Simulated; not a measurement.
## NaScO2: what symmetry allows forces and stress to be

```yaml
crystal:
  lattice:
    - [1.58300, 0.91395, 5.42333]
    - [-1.58300, 0.91395, 5.42333]
    - [0.00000, -1.82789, 5.42333]
  atoms:
    - { symbol: Na, position: [0.50000, 0.50000, 0.50000] }
    - { symbol: Sc, position: [0.00000, 0.00000, 0.00000] }
    - { symbol: O, position: [0.27841, 0.27841, 0.22918] }
    - { symbol: O, position: [0.73800, 0.73800, 0.73800] }
```

The calculation used DFT PBE, scalar-relativistic, plane waves, PAW.

Cutoff 420 eV; k points 9×9×9 on the computed 4-atom cell (Γ-centred); Gaussian smearing, width 0.02 eV; no spin polarisation.

This distorted cell has space group Cm, with 2 operations.

Question: Without a calculation: in which directions can each atom feel a force?

Answer: A force must be left unchanged by every operation that keeps its atom in place, so it lies in the space that those operations leave fixed. Atoms that the group maps onto each other feel forces of one size.
```tsv
atom	site symmetry	operations at the site	equivalent to atom	allowed force (Cartesian)
Na1	m	2	1	in the plane normal to (1.00, 0.00, 0.00)
Sc2	m	2	2	in the plane normal to (1.00, 0.00, 0.00)
O3	m	2	3	in the plane normal to (1.00, 0.00, 0.00)
O4	m	2	4	in the plane normal to (1.00, 0.00, 0.00)
```

That leaves 8 independent force components of 12, tied by 2 conditions that the forces sum to zero, so 6 remain. A relaxation in this cell that keeps the symmetry moves the atoms in these directions alone.

Question: And the stress tensor?

Answer: It must be invariant under the point group, which leaves 4 independent components: xz, xy vanish.

Question: Do the computed values obey this?

Answer: Yes. Forces (eV/Å):
```
Na1  0.000  0.098 -0.020
Sc2  0.000  0.118  0.055
O3   0.000 -0.415  0.786
O4   0.000  0.199 -0.822
```

Stress (GPa, compression positive, xx yy zz yz xz xy): 0.00 0.18 -1.41 1.42 0.00 0.00. The program imposes the same operations on density, forces and stress, so this confirms the analysis and is no independent test of the calculation.

Timing: the PBE single point behind this (4 atoms in its input) needed 43 s of wall time on one thread (processor not recorded). Launch command: `dft run input.yaml --threads 1 --pin off --max-ram 1331MiB --backend cpu --events-out ev --progress --plain --runs-dir out`. The program was a development build.
